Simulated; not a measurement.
# P2W: single point with PBE

P2W:

```
W P
1.0
     4.25000   -1.58400    0.00000
     4.25000    1.58400    0.00000
    -3.66134    0.00000    6.50659
W P
2 4
Direct
  0.15608 0.15410 0.71037
  0.83297 0.84523 0.29204
  0.41887 0.37633 0.60737
  0.60125 0.59774 0.40243
  0.87343 0.85596 0.97197
  0.14008 0.14489 0.02218
```

The cell isn't the ideal one: atoms moved at random, drawn with an rms of 0.05 Å.

- Program: an electronic-structure code
- Task: single point
- Functional: PBE
- Potentials or basis: built-in PAW
- Cutoff: 420 eV (not typed: the program's choice for these potentials)
- k mesh: 9 × 9 × 4
- Occupations: fermi-dirac, width 0.05 eV
- Spin: no spin polarisation

- Pressure: 3.8 GPa
- Largest force: 1.182 eV/Å
- Band gap on the k mesh: none (metal or under the smearing width)

Forces in eV/Å, atoms in the order of the input:
```
W    0.574 -0.454 -0.928
W    0.243 -0.453  0.480
P    0.055  0.543 -0.385
P   -0.034  0.141 -0.190
P   -0.145  0.255  0.515
P   -0.693 -0.033  0.509
```

Stress tensor (GPa, compression positive):
```
 2.85  0.24 -0.45
 0.24  3.29 -0.23
-0.45 -0.23  5.18
```

Levels at points of the mesh, in eV from the Fermi level:
```
            k point  band 20  band 21  band 22  band 23  band 24  band 25  band 26  band 27  band 28  band 29
 (0.00, 0.00, 0.00)    -2.98    -2.41    -2.13    -1.76    -0.30     0.45     1.09     1.69     2.96     3.72
(0.00, 0.00, -0.50)    -3.02    -2.94    -1.55    -1.43    -1.04     1.49     1.64     2.21     2.30     2.60
```

Wall time 14 s on 2 threads of AMD EPYC 7B13 (Zen 3) (shared host), peak memory 0.64 GiB.

Spin-orbit coupling is left out, which matters for the levels of W.
